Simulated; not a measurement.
# CuTe under changes of volume

One of the cells (22.451 Å³/atom); the others are scaled copies at fixed shape and fractional positions:

```xyz
4
Lattice="3.1550 0.0000 0.0000 0.0000 4.0920 0.0000 0.0000 0.0000 6.9560" Properties=species:S:1:pos:R:3 pbc="T T T"
Te    1.5775    2.0460    5.4166
Te    0.0000    0.0000    1.5394
Cu    1.5775    0.0000    3.8070
Cu    0.0000    2.0460    3.1490
```

```yaml
Program: an electronic-structure code
Functional: r2SCAN
Potentials_or_basis: built-in PAW
Cutoff: "500 eV (not typed: the program's choice for these potentials)"
k_mesh: 8 × 7 × 4
Occupations: fermi-dirac, width 0.05 eV
Spin: no spin polarisation
```

| volume (Å³/atom) | energy over the lowest point (meV/atom) | pressure (GPa) | largest force (eV/Å) |
| --- | --- | --- | --- |
| 21.104 | ? | ? | ? |
| 21.553 | 6.19 | 2.8 | 0.109 |
| 22.002 | 0.85 | 1.1 | 0.109 |
| 22.451 | 0.00 | -0.4 | 0.281 |
| 22.900 | 3.13 | -1.8 | 0.444 |
| 23.349 | 9.79 | -2.9 | 0.593 |
| 23.798 | 19.59 | -4.0 | 0.729 |

Question: What does the run at 21.104 Å³/atom give?

Answer: Energy over the lowest point 16.58 meV/atom; pressure 4.7 GPa; largest force 0.303 eV/Å.

Worked out: A Birch-Murnaghan fit of order 3 (a polynomial in V^(-2/3)) to the other rows has its minimum at 22.32 Å³/atom with B0 = V·E''(V) = 73 GPa and B' = 4.9 at fixed shape and positions, which overstates the stiffness. It gives 16.59 meV/atom at 21.104 Å³/atom, against the run's 16.58, and -dE/dV = 4.7 GPa, against 4.7.

Energies are extrapolated to zero smearing.

Caveats: the PAW data sets come from PBE, with cores solved anew for the run's functional, which leaves a small shift of forces and pressure.

Time and hardware: 7 timed runs behind this (r2SCAN single point; inputs of 4 atoms) needed 26 to 39 s of wall time each (median 32 s), on 2 threads of Intel Xeon at 2.5 GHz (Skylake/Cascade Lake). Launch command: `dft run input.yaml --threads 2 --pin off --max-ram 5632MiB --backend cpu --events-out ev --progress --plain --runs-dir out`. The hosts were shared, and the program was a development build.
